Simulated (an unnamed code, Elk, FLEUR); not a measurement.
One calculation of ZnSe, 3 ways

```
Se Zn
1.0
     0.00000    2.83380    2.83380
     2.83380    0.00000    2.83380
     2.83380    2.83380    0.00000
Se Zn
1 1
Direct
  0.75000 0.75000 0.75000
  0.00000 0.00000 0.00000
```

Alike in all runs: task equation of state; functional LDA; k mesh 8 × 8 × 8; occupations fermi-dirac, width 0.05 eV; no spin polarisation; no spin-orbit coupling. LDA stands for any of its common fits.

| program and potentials | plane-wave cutoff (eV) | notes | equilibrium volume (Å³/atom) | bulk modulus (GPa) |
| --- | --- | --- | --- | --- |
| unnamed code, all-electron LAPW, scalar-relativistic | - | - | 21.58 | 71.7 |
| Elk, all-electron APW+lo, large basis | - | - | 21.58 | 71.7 |
| FLEUR, all-electron, FLAPW | - | - | 21.56 | 73.0 |

The equilibrium volume spans 21.56 (FLEUR, all-electron, FLAPW) to 21.58 Å³/atom (Elk, all-electron APW+lo, large basis), with all-electron results at 21.56 to 21.58. The bulk modulus spans 71.7 (unnamed code, all-electron LAPW, scalar-relativistic) to 73.0 GPa (FLEUR, all-electron, FLAPW), with all-electron results at 71.7 to 73.0.

The functional is the same throughout but for its coding, so the spread measures potentials, basis and numerics; runs on potential files found faulty are left out.

Wall time of the runs with 2 atoms in the input, where recorded: LDA equation of state in the unnamed code, 3 min on one thread of Intel Xeon at 2.5 GHz (Skylake/Cascade Lake). The times give a sense of scale. The hosts were shared, so the times are rough. The unnamed code was a development build.
